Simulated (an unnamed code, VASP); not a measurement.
## FeO: VASP beside the unnamed code

```
Fe O
1.0
     1.51882    0.87689    2.51958
    -1.51882    0.87689    2.51958
     0.00000   -3.50757    5.03915
Fe O
2 2
Direct
  0.00000 0.00000 0.00000
  0.00000 0.00000 0.50000
  0.50000 0.50000 0.25000
  0.50000 0.50000 0.75000
```

Alike in both runs: task single point; functional PBE; k mesh 9 × 9 × 5; occupations fermi-dirac, width 0.05 eV; no spin polarisation.

|  | VASP | unnamed code |
| --- | --- | --- |
| version | VASP 6.6.1 | unnamed code |
| potentials or method | VASP PAW PBE potentials, release 64 (Fe, O) | PAW plane waves |
| plane-wave cutoff (eV) | 520 | 420 |
| valence electrons in the cell | 28 | 44 |

|  | VASP | unnamed code | unnamed code less VASP |
| --- | --- | --- | --- |
| pressure (GPa) | -26.0 | -26.2 | -0.22 |
| largest component of the traceless stress (GPa) | 0.09 | 0.11 | +0.020 |

With one functional, cell and mesh, what is left measures potentials, basis and numerics. The two sets of potentials don't hold the same shells in valence.

Caveats: so large a pressure means that the cell lies far from this level's equilibrium, or that cutoff or potentials fall short (VASP); the run has no spin polarisation; semilocal functionals often make such compounds metallic where correlation or magnetic order opens a gap, which also shifts bond lengths. Spin polarisation is off, so any magnetic state and its effect on volume and gap are missing.

How long it took:

- unnamed code: 4.2 s of wall time on 2 threads of an Arm Neoverse V2, started by `dft run input.yaml --threads 2 --pin off --max-ram 5632MiB --backend cpu --events-out ev --progress --plain --runs-dir out`.

Each time is that of a single run on a shared host, so it is rough. A run may also have computed things that aren't shown. The unnamed code was a development build.
